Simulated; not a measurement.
# LaIrGe₃

The computed numbers are results of r²SCAN, scalar-relativistic (no spin polarisation) in a plane-wave PAW code at 500 eV, Γ-centred 10×10×10 mesh, 0.05 eV Gaussian smearing. The datasets are the program's generated set soft_2.

```
CELL_PARAMETERS angstrom
-2.22613 2.22613 5.04128
2.22613 -2.22613 5.04128
2.22613 2.22613 -5.04128
ATOMIC_POSITIONS crystal
Ge 0.34238 0.84238 0.50000
Ge 0.84238 0.34238 0.50000
Ge 0.00018 0.00018 0.00000
Ir 0.23897 0.23897 0.00000
La 0.57912 0.57912 0.00000
```

The chain of runs began from a structure of the Materials Project database, expanded in volume; all values here are this work's own. Such entries can be computed or ordered models and not known phases.

The cell above was scaled in volume, and shape and atoms were relaxed at each volume within its symmetry. Energies are counted from the cell above.

Cell and atoms are those of this level's equilibrium.

```
V (Å³/atom)  ΔE (meV/atom)  P from the stress (GPa)
     19.187          12.22                     5.05
     19.586           2.98                     2.38
     19.986           0.00                     0.02
     20.386           2.63                    -2.09
     20.786          10.25                    -3.97
     21.385          29.86                    -6.41
```

**Question.** Do the energies and the pressures agree? Compare −ΔE/ΔV between neighbouring points (1 meV/Å³ = 0.1602 GPa) with the mean of their pressures.

**Answer.** 
| interval (Å³/atom) | −ΔE/ΔV (GPa) | mean P (GPa) |
| --- | --- | --- |
| 19.19 to 19.59 | 3.7 | 3.7 |
| 19.59 to 19.99 | 1.2 | 1.2 |
| 19.99 to 20.39 | -1.1 | -1.0 |
| 20.39 to 20.79 | -3.1 | -3.0 |
| 20.79 to 21.39 | -5.2 | -5.2 |
They differ by 0.05 GPa at most.

**Question.** What do the two routes give for V0, B0 and B0′?

**Answer.** A third-order Birch–Murnaghan fit of the energies: V0 = 19.99 Å³/atom, B0 = 112 GPa, B0′ = 4.7. A polynomial of P in ln V, with B = −dP/d ln V at P = 0: V0 = 19.99 Å³/atom, B0 = 112 GPa, B0′ = 4.8.

B0·V0 = 111.9 GPa × 19.99 Å³ = 13.96 eV/atom sets the scale: near the minimum ΔE ≈ ½ B0 V0 x², with x = V/V0 − 1, and a pressure of 1.1 GPa squeezes the volume by about 1 %. At the ends of the curve: x = −4.0 % predicts 11.3 meV/atom and the run gives 12.2; x = +7.0 % predicts 34.0 meV/atom and the run gives 29.9. The curve is steeper than the parabola on the compressed side and flatter on the expanded side: the bulk modulus rises with pressure.

Spin–orbit coupling, which matters for such heavy elements, is left out. The run is a metal.

Wall time of the runs with 5 atoms in the input, where recorded: r2SCAN fixed-volume relaxation (5 runs), 70 s to 2 min each; r2SCAN single point, 2.1 min. They ran on 4 threads of Arm Neoverse V2. Launch command: `dft run input.yaml --threads 4 --pin off --max-ram 7168MiB --backend cpu --events-out ev --progress --plain --runs-dir out`. The times give a sense of scale, and aren't a controlled comparison. The hosts were shared with other jobs. The program was a development build.
